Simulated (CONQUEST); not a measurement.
# Te2Pt (Moncheite) (P-3m1) in CONQUEST: equation of state

How stiff is Te2Pt (Moncheite) in PBEsol, and what volume does it want? The cell is scaled to several volumes.

All numbers are computed with CONQUEST 1.3; they aren't measurements. Logs are shortened: lines on timing, memory, paths and dates and some standing lists are left out, and cuts for length are marked.

## 1. Starting point

The structure is trigonal, space group P-3m1 (No. 164). The conventional cell has a = 4.010 Å, b = 4.010 Å, c = 5.201 Å, α = 90.00°, β = 90.00°, γ = 120.00°. Around Pt (site symmetry -3m) lie 6 Te at 2.66 Å. Te (site symmetry 3m) has 3 Pt at 2.66 Å as nearest neighbours.

## 2. Equation of state, PBEsol, 22.69 Å³/atom (volume scaled by 0.94)

File Conquest_input:

```
IO.Title Te2Pt
IO.Coordinates coords.dat
IO.FractionalAtomicCoords T
IO.Iprint 2
IO.Iprint_init 1
General.NumberOfSpecies 2
General.PseudopotentialType hamann
AtomMove.TypeOfRun static
AtomMove.FullStress T
Grid.PointsAlongX 40
Grid.PointsAlongY 60
Grid.PointsAlongZ 72
DM.SolutionMethod diagon
Diag.MPMesh T
Diag.GammaCentred T
Diag.MPMeshX 7
Diag.MPMeshY 5
Diag.MPMeshZ 4
Diag.kT 0.00183747
minE.SCTolerance 1e-6
SC.MaxIters 100
IO.AtomChargeOutput T
%block ChemicalSpeciesLabel
1 195.080 Pt
2 127.600 Te
%endblock
```

File coords.dat:

```
    7.4231093384     0.0000000000     0.0000000000
    0.0000000000     9.6278283464     0.0000000000
    0.0000000000     0.0000000000    12.8572025237
6
  0.0000000000   0.0000000000   0.0000000000 1 T T T
  0.5000000000   0.0000000000   0.5000000000 1 T T T
  0.0000000000   0.7500000000   0.3333333330 2 T T T
  0.5000000000   0.7500000000   0.8333333330 2 T T T
  0.0000000000   0.2500000000   0.6666666670 2 T T T
  0.5000000000   0.2500000000   0.1666666670 2 T T T
```

Potentials or basis: PseudoDojo NC PBEsol, DZP, grid of 40 × 60 × 72 points.

Command:

```
OMP_NUM_THREADS=1 Conquest
```

Standard output:

```text
Simulation cell dimensions:     7.4231 a0 x     9.6278 a0 x    12.8572 a0

      Atomic coordinates (a0)
         Atom         X         Y         Z  Species
            1    0.0000    0.0000    0.0000        1
            2    3.7116    0.0000    6.4286        1
            3    0.0000    7.2209    4.2857        2
            4    3.7116    7.2209   10.7143        2
            5    0.0000    2.4070    8.5715        2
            6    3.7116    2.4070    2.1429        2

         Monkhorst-Pack mesh:   7 x   5 x   4 gamma-centred
        This calculation includes non-local pseudopotentials,
         with a maximum core radius of      7.20632768

    Job title: Te2Pt
    Job to be run: static calculation

[... 5 lines left out ...]
      Using Fermi-Dirac smearing

    Integration grid size:     40 x   60 x   72

    Integration grid spacing:  0.186 a0 x 0.160 a0 x 0.179 a0

    Number of species:  2
    --------------------------------------------------------
    |   #  mass (au)  Charge (e)  SF Rad (a0)  NSF  Label  |
    --------------------------------------------------------
    |   1    195.080      18.000        7.423   19  Pt     |
    |   2    127.600      16.000        7.238   18  Te     |
    --------------------------------------------------------
          SCF tolerance:                 0.00000100
          SCF iterations:               100

    LibXC version:  6. 2. 2
    Using the GGA functional Perdew, Burke & Ernzerhof SOL
    Using the GGA functional Perdew, Burke & Ernzerhof SOL

           radial cut-off to be used is taken to be max PAO cut-off radius for this species:    7.206328

           greatest ang. mom. for making density from PAOs:  2

           radial cut-off to be used is taken to be max PAO cut-off radius for this species:    6.869827

           greatest ang. mom. for making density from PAOs:  2
    Minimum blocs/proc is     2700. Maximum blocs/proc is     2700
    set_atom_dens: In set_atomic_density, electrons :     100.000000000000
 matrix_size & matrix_size_padH =          110         110

    Screened ion int: energy:    -514.559758219648 Ha

    new_SC_potl: Starting.  Tolerance:  0.10000E-05

    PulayMixSC: Starting Pulay mixing, A_up =  0.500 A_dn =  0.500
    PulayMixSC: Spin non-polarised calculation.
          Harris-Foulkes Energy            :      -679.843521366938603 Ha
          GroundState Energy (E-(1/2)TS)   :      -679.843870410909176 Ha
          Free Energy (E-TS)               :      -679.844219454879635 Ha
          DFT Total Energy                 :      -679.717122005240753 Ha
          Total number of electrons        :        99.999999999997783
    PulayMixSC: Pulay iteration     1 residual:              0.18521E-02
          Harris-Foulkes Energy            :      -679.852097540608156 Ha
          GroundState Energy (E-(1/2)TS)   :      -679.852395067065004 Ha
          Free Energy (E-TS)               :      -679.852692593521851 Ha
          DFT Total Energy                 :      -679.666138568744600 Ha
          Total number of electrons        :       100.000051320216855
    PulayMixSC: Pulay iteration     2 residual:              0.12686E-02
          Harris-Foulkes Energy            :      -679.813820987228382 Ha
          GroundState Energy (E-(1/2)TS)   :      -679.814257903332305 Ha
          Free Energy (E-TS)               :      -679.814694819436227 Ha
          DFT Total Energy                 :      -679.782382074236239 Ha
          Total number of electrons        :       100.000066689751833
    PulayMixSC: Pulay iteration     3 residual:              0.75433E-03
          Harris-Foulkes Energy            :      -679.806965902976231 Ha
          GroundState Energy (E-(1/2)TS)   :      -679.807431058137809 Ha
          Free Energy (E-TS)               :      -679.807896213299500 Ha
          DFT Total Energy                 :      -679.806616952152581 Ha
          Total number of electrons        :       100.000096306162249
    PulayMixSC: Pulay iteration     4 residual:              0.67384E-04
          Harris-Foulkes Energy            :      -679.806864029658300 Ha
          GroundState Energy (E-(1/2)TS)   :      -679.807337997023069 Ha
          Free Energy (E-TS)               :      -679.807811964387838 Ha
          DFT Total Energy                 :      -679.806831217424133 Ha
          Total number of electrons        :       100.000099595453705
    PulayMixSC: Pulay iteration     5 residual:              0.19440E-04
          Harris-Foulkes Energy            :      -679.806860958986590 Ha
          GroundState Energy (E-(1/2)TS)   :      -679.807333007896773 Ha
          Free Energy (E-TS)               :      -679.807805056806956 Ha
          DFT Total Energy                 :      -679.806860280765477 Ha
          Total number of electrons        :       100.000100967659449
    PulayMixSC: Pulay iteration     6 residual:              0.31281E-05
          Harris-Foulkes Energy            :      -679.806860256995151 Ha
          GroundState Energy (E-(1/2)TS)   :      -679.807332616665803 Ha
          Free Energy (E-TS)               :      -679.807804976336342 Ha
          DFT Total Energy                 :      -679.806860195274112 Ha
          Total number of electrons        :       100.000100769948602
    PulayMixSC: Pulay iteration     7 residual:              0.85630E-06
    PulayMixSC: Reached SCF tolerance of  0.85630E-06 after      7 iterations
      | Number of electrons      =       100.000101
      |* band energy as 2Tr[K.H] =      -117.267740300729784 Ha
      |  screened ion-ion energy =      -514.559758219647506 Ha
      |  Ha correction           =         2.623539899914428 Ha
      |  XC correction           =       -50.602943647347416 Ha
      | GS Energy as E-(1/2)TS   =      -679.807332616665803 Ha
      | Free Energy as E-TS      =      -679.807804976336342 Ha
      |* Harris-Foulkes energy   =      -679.806860256995151 Ha
      |* DFT total energy        =      -679.806860195274112 Ha
      |  estimated accuracy      =        -0.000000061721039 Ha

    force: Forces on atoms (Ha/a0)
    force:  Atom   X              Y              Z
    force:     1  -0.0000000000  -0.0000000000  -0.0000000000
    force:     2  -0.0000000000  -0.0000000000   0.0000000000
    force:     3  -0.0000000000  -0.0445240843  -0.0005342926
    force:     4  -0.0000000000  -0.0445240843  -0.0005342926
    force:     5  -0.0000000000   0.0445240843   0.0005342926
    force:     6  -0.0000000000   0.0445240843   0.0005342926

    force: Maximum force :        0.04452408(Ha/a0) on atom         5 in y direction
    force: Force Residual:        0.03635638 Ha/a0
    force: Total stress:        -18.65993319     0.00000000     0.00000000 GPa
                             0.00000000   -14.89265712    -0.08615101
                             0.00000000    -0.08615103   -18.86575700
    force: Average pressure:     17.47278244 GPa

    force: Finished force
    get_E_and_F: Change in energy during last step of electronic optimisation:  0.70199E-06

    BIBLIOGRAPHY: Please consider citing the following references in the conquest.bib file

    CONQUEST:         Bowler2002pt, Miyazaki2004, Nakata2020
    Basis:            Bowler2019
    DM:               Bowler:2006xr
    Pseudopotentials: Hamann2013, Bowler2019
    XC references from LibXC:
```

Wall time 2.8 min (1 thread of AMD EPYC 7R43 (Zen 3), shared host); peak memory 1.3 GiB.

Results:

* Free energy: -18498.5128 eV
* Pressure: 17.5 GPa
* Largest force: 2.290 eV/Å
* Band gap on the k mesh: none (metal or under the smearing width)
* Mulliken charges: Pt -0.63; Te +0.32 e

Caveat: Mulliken charges move with the basis; the basis of atomic orbitals isn't converged, which shifts pressures, moduli and gaps; forces of over 1 eV/Å show positions far from the minimum, so gaps and moduli don't describe the material at rest.

## 3. Equation of state, PBEsol, 23.18 Å³/atom (volume scaled by 0.96)

Conquest_input is that of step 2.

Changes to coords.dat since step 2:

```diff
@@ -1,4 +1,4 @@
-    7.4231093384     0.0000000000     0.0000000000
-    0.0000000000     9.6278283464     0.0000000000
-    0.0000000000     0.0000000000    12.8572025237
+    7.4753864787     0.0000000000     0.0000000000
+    0.0000000000     9.6956321884     0.0000000000
+    0.0000000000     0.0000000000    12.9477491867
 6
```

Potentials or basis: PseudoDojo NC PBEsol, DZP, grid of 40 × 60 × 72 points.

Command:

```
OMP_NUM_THREADS=1 Conquest
```

Standard output:

```text
Simulation cell dimensions:     7.4754 a0 x     9.6956 a0 x    12.9477 a0

      Atomic coordinates (a0)
         Atom         X         Y         Z  Species
            1    0.0000    0.0000    0.0000        1
            2    3.7377    0.0000    6.4739        1
            3    0.0000    7.2717    4.3159        2
            4    3.7377    7.2717   10.7898        2
            5    0.0000    2.4239    8.6318        2
            6    3.7377    2.4239    2.1580        2

         Monkhorst-Pack mesh:   7 x   5 x   4 gamma-centred
        This calculation includes non-local pseudopotentials,
         with a maximum core radius of      7.20632768

    Job title: Te2Pt
    Job to be run: static calculation

[... 5 lines left out ...]
      Using Fermi-Dirac smearing

    Integration grid size:     40 x   60 x   72

[... 72 lines left out ...]
          DFT Total Energy                 :      -679.817185790431267 Ha
          Total number of electrons        :       100.000100301661405
    PulayMixSC: Pulay iteration     7 residual:              0.88952E-06
    PulayMixSC: Reached SCF tolerance of  0.88952E-06 after      7 iterations
      | Number of electrons      =       100.000100
      |* band energy as 2Tr[K.H] =      -117.183722879635454 Ha
      |  screened ion-ion energy =      -514.698159014470775 Ha
      |  Ha correction           =         2.686769548794034 Ha
      |  XC correction           =       -50.622116036244762 Ha
      | GS Energy as E-(1/2)TS   =      -679.817649403718519 Ha
      | Free Energy as E-TS      =      -679.818112951106059 Ha
      |* Harris-Foulkes energy   =      -679.817185856330980 Ha
      |* DFT total energy        =      -679.817185790431267 Ha
      |  estimated accuracy      =        -0.000000065899712 Ha

    force: Forces on atoms (Ha/a0)
    force:  Atom   X              Y              Z
    force:     1   0.0000000000   0.0000000000   0.0000000000
    force:     2  -0.0000000000   0.0000000000   0.0000000000
    force:     3  -0.0000000000  -0.0375267712  -0.0005375652
    force:     4  -0.0000000000  -0.0375267712  -0.0005375652
    force:     5   0.0000000000   0.0375267712   0.0005375652
    force:     6  -0.0000000000   0.0375267712   0.0005375652

    force: Maximum force :        0.03752677(Ha/a0) on atom         6 in y direction
    force: Force Residual:        0.03064362 Ha/a0
    force: Total stress:        -14.23833327     0.00000000     0.00000000 GPa
                             0.00000000   -11.87900966    -0.08380501
                             0.00000000    -0.08380503   -14.72452195
    force: Average pressure:     13.61395496 GPa

    force: Finished force
    get_E_and_F: Change in energy during last step of electronic optimisation:  0.98915E-06

    BIBLIOGRAPHY: Please consider citing the following references in the conquest.bib file

    CONQUEST:         Bowler2002pt, Miyazaki2004, Nakata2020
    Basis:            Bowler2019
    DM:               Bowler:2006xr
    Pseudopotentials: Hamann2013, Bowler2019
    XC references from LibXC:
```

Wall time 2.9 min (1 thread of AMD EPYC 7R43 (Zen 3), shared host); peak memory 1.2 GiB.

What came out:

| Item | Value |
| --- | --- |
| Free energy | -18498.7932 eV |
| Pressure | 13.6 GPa |
| Largest force | 1.930 eV/Å |
| Band gap on the k mesh | none (metal or under the smearing width) |
| Mulliken charges | Pt -0.63; Te +0.31 e |

Caveat: Mulliken charges move with the basis; the basis of atomic orbitals isn't converged, which shifts pressures, moduli and gaps; forces of over 1 eV/Å show positions far from the minimum, so gaps and moduli don't describe the material at rest.

## 4. Equation of state, PBEsol, 23.66 Å³/atom (volume scaled by 0.98)

Conquest_input is that of step 3.

Changes to coords.dat since step 3:

```diff
@@ -1,4 +1,4 @@
-    7.4753864787     0.0000000000     0.0000000000
-    0.0000000000     9.6956321884     0.0000000000
-    0.0000000000     0.0000000000    12.9477491867
+    7.5269424974     0.0000000000     0.0000000000
+    0.0000000000     9.7625007305     0.0000000000
+    0.0000000000     0.0000000000    13.0370468305
 6
```

Command:

```
OMP_NUM_THREADS=1 Conquest
```

Wall time 2.9 min (1 thread of AMD EPYC 7R43 (Zen 3), shared host); peak memory 1.2 GiB.

The run converged. Its results:

```yaml
Free_energy: -18499.0092 eV
Pressure: 10.3 GPa
Largest_force: 1.601 eV/Å
Band_gap_on_the_k_mesh: none (metal or under the smearing width)
Mulliken_charges: Pt -0.62; Te +0.31 e
```

Caveat: Mulliken charges move with the basis; the basis of atomic orbitals isn't converged, which shifts pressures, moduli and gaps; forces of over 1 eV/Å show positions far from the minimum, so gaps and moduli don't describe the material at rest.

## 5. Equation of state, PBEsol, 24.14 Å³/atom

Conquest_input is that of step 4.

Changes to coords.dat since step 4:

```diff
@@ -1,4 +1,4 @@
-    7.5269424974     0.0000000000     0.0000000000
-    0.0000000000     9.7625007305     0.0000000000
-    0.0000000000     0.0000000000    13.0370468305
+    7.5778017597     0.0000000000     0.0000000000
+    0.0000000000     9.8284655742     0.0000000000
+    0.0000000000     0.0000000000    13.1251376569
 6
```

Command:

```
OMP_NUM_THREADS=1 Conquest
```

Wall time 2.8 min (1 thread of AMD EPYC 7R43 (Zen 3), shared host); peak memory 1.2 GiB.

The run converged. Its results:

```yaml
Free_energy: -18499.1703 eV
Pressure: 7.4 GPa
Largest_force: 1.302 eV/Å
Band_gap_on_the_k_mesh: none (metal or under the smearing width)
Mulliken_charges: Pt -0.60; Te +0.30 e
```

Caveat: Mulliken charges move with the basis; the basis of atomic orbitals isn't converged, which shifts pressures, moduli and gaps; forces of over 1 eV/Å show positions far from the minimum, so gaps and moduli don't describe the material at rest.

## 6. Equation of state, PBEsol, 24.63 Å³/atom (volume scaled by 1.02)

Conquest_input is that of step 5.

Changes to coords.dat since step 5:

```diff
@@ -1,4 +1,4 @@
-    7.5778017597     0.0000000000     0.0000000000
-    0.0000000000     9.8284655742     0.0000000000
-    0.0000000000     0.0000000000    13.1251376569
+    7.6279873398     0.0000000000     0.0000000000
+    0.0000000000     9.8935566471     0.0000000000
+    0.0000000000     0.0000000000    13.2120616316
 6
```

Potentials or basis: PseudoDojo NC PBEsol, DZP, grid of 40 × 60 × 72 points.

Command:

```
OMP_NUM_THREADS=1 Conquest
```

Run time: 2.6 min. Hardware: 1 thread of AMD EPYC 7R43 (Zen 3), shared host; peak memory 1.2 GiB.

The run converged. Its results:

| Property | Result |
| --- | --- |
| Free energy | -18499.2785 eV |
| Pressure | 4.5 GPa |
| Largest force | 1.029 eV/Å |
| Band gap on the k mesh | none (metal or under the smearing width) |
| Mulliken charges | Pt -0.59; Te +0.30 e |

Caveat: Mulliken charges move with the basis; the basis of atomic orbitals isn't converged, which shifts pressures, moduli and gaps; forces of over 1 eV/Å show positions far from the minimum, so gaps and moduli don't describe the material at rest.

## 7. Equation of state, PBEsol, 25.11 Å³/atom (volume scaled by 1.04)

Conquest_input is that of step 6.

Changes to coords.dat since step 6:

```diff
@@ -1,4 +1,4 @@
-    7.6279873398     0.0000000000     0.0000000000
-    0.0000000000     9.8935566471     0.0000000000
-    0.0000000000     0.0000000000    13.2120616316
+    7.6775211131     0.0000000000     0.0000000000
+    0.0000000000     9.9578023217     0.0000000000
+    0.0000000000     0.0000000000    13.2978566435
 6
```

Command:

```
OMP_NUM_THREADS=1 Conquest
```

It took 2.7 min on 1 thread of AMD EPYC 7R43 (Zen 3), shared host; peak memory 1.2 GiB.

The run converged. Its results:

| Quantity | Value |
| --- | --- |
| Free energy | -18499.3388 eV |
| Pressure | 2.2 GPa |
| Largest force | 0.774 eV/Å |
| Band gap on the k mesh | none (metal or under the smearing width) |
| Mulliken charges | Pt -0.58; Te +0.29 e |

Caveat: Mulliken charges move with the basis; the basis of atomic orbitals isn't converged, which shifts pressures, moduli and gaps.

## 8. Equation of state, PBEsol, 25.59 Å³/atom (volume scaled by 1.06)

Conquest_input is that of step 7.

Changes to coords.dat since step 7:

```diff
@@ -1,4 +1,4 @@
-    7.6775211131     0.0000000000     0.0000000000
-    0.0000000000     9.9578023217     0.0000000000
-    0.0000000000     0.0000000000    13.2978566435
+    7.7264238400     0.0000000000     0.0000000000
+    0.0000000000    10.0212295241     0.0000000000
+    0.0000000000     0.0000000000    13.3825586510
 6
```

Command:

```
OMP_NUM_THREADS=1 Conquest
```

Run time: 2.7 min. Hardware: 1 thread of AMD EPYC 7R43 (Zen 3), shared host; peak memory 1.2 GiB.

Results (log left out):

- Free energy: -18499.3600 eV
- Pressure: 0.1 GPa
- Largest force: 0.545 eV/Å
- Band gap on the k mesh: none (metal or under the smearing width)
- Mulliken charges: Pt -0.57; Te +0.28 e

Caveat: Mulliken charges move with the basis; the basis of atomic orbitals isn't converged, which shifts pressures, moduli and gaps.

## 9. Equation of state, PBEsol

Potentials or basis: PseudoDojo NC PBEsol, DZP, grid of 40 × 60 × 72 points.

This step only gathers the single runs of the series.

Results:

```yaml
Equilibrium_volume: "25.60 Å³/atom (rough: see the caveat)"
Bulk_modulus_at_fixed_shape_and_positions: 111 GPa (rough)
```

Energy against volume, from the lowest point:
```csv
volume (Å³/atom),energy (meV/atom)
22.694,141.21
23.177,94.46
23.660,58.48
24.143,31.62
24.626,13.58
25.108,3.53
25.591,0.00
```

Caveat: the minimum lies near or beyond the end of the volumes run; the DZP basis gives volumes some 2 % larger than converged bases do, and moduli off by several per cent; the cell was scaled at fixed shape and fractional positions, which overstates the stiffness of a crystal with free parameters, most of all of layers and chains; the basis of atomic orbitals isn't converged, which shifts pressures, moduli and gaps. Spin-orbit coupling is left out, which matters for the levels of Pt, Te.
